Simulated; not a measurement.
Input and command of a plane-wave DFT calculation:

```yaml
crystal:
  lattice:
    - [4.0133694117, 0.0, 0.0]
    - [0.0, 4.0133694117, 0.0]
    - [0.0, 0.0, 26.0947018161]
  atoms:
    - { symbol: Ge, position: [0.0, 0.5, 0.3257366212] }
    - { symbol: Ge, position: [0.0, 0.0, 0.3801131905] }
    - { symbol: Ge, position: [0.5, 0.0, 0.4344897599] }
    - { symbol: Ge, position: [0.5, 0.5, 0.4886303092] }
    - { symbol: Ge, position: [0.0, 0.5, 0.5439474146] }
    - { symbol: Ge, position: [0.0, 0.0, 0.5986935668] }
    - { symbol: H, position: [0.5, 0.0, 0.5619044896] }
basis:
  ecutwfc: 420
kpoints:
  mp_grid: { grid: [7, 7, 1] }
hamiltonian:
  xc: pbesol
scf:
  occupations: { method: gaussian, width: 0.1 }
output:
  forces: true
  eigenvalues: true
  write_density: true
  write_potential: true
  elf: true
  volumetric_format: npy
relax:
  adjacent_minimum: "off"
  f_tol: 0.03
  max_steps: 70
  constraints: [{ sites: [0, 1, 2] }]
efield:
  axis: 3
  dipole_correction: true
  ramp_width: 0.04
```

```bash
dft run input.yaml --threads 2 --pin off --max-ram 5120MiB --backend cpu --events-out ev --progress --plain --runs-dir out
```

Processor: Intel(R) Xeon(R) Platinum 8375C CPU @ 2.90GHz (Ice Lake), 2 threads, on a host shared with other jobs.

Problem. How long does it run, and how much memory does it take?

Solution. About 2.5 min on 2 threads of Intel(R) Xeon(R) Platinum 8375C CPU @ 2.90GHz (Ice Lake) (shared host), peak memory 0.79 GiB. It solves 51 bands at 16 k points (the mesh reduced by symmetry) with about 8199 plane waves, in 47 SCF iterations over 9 ionic steps.
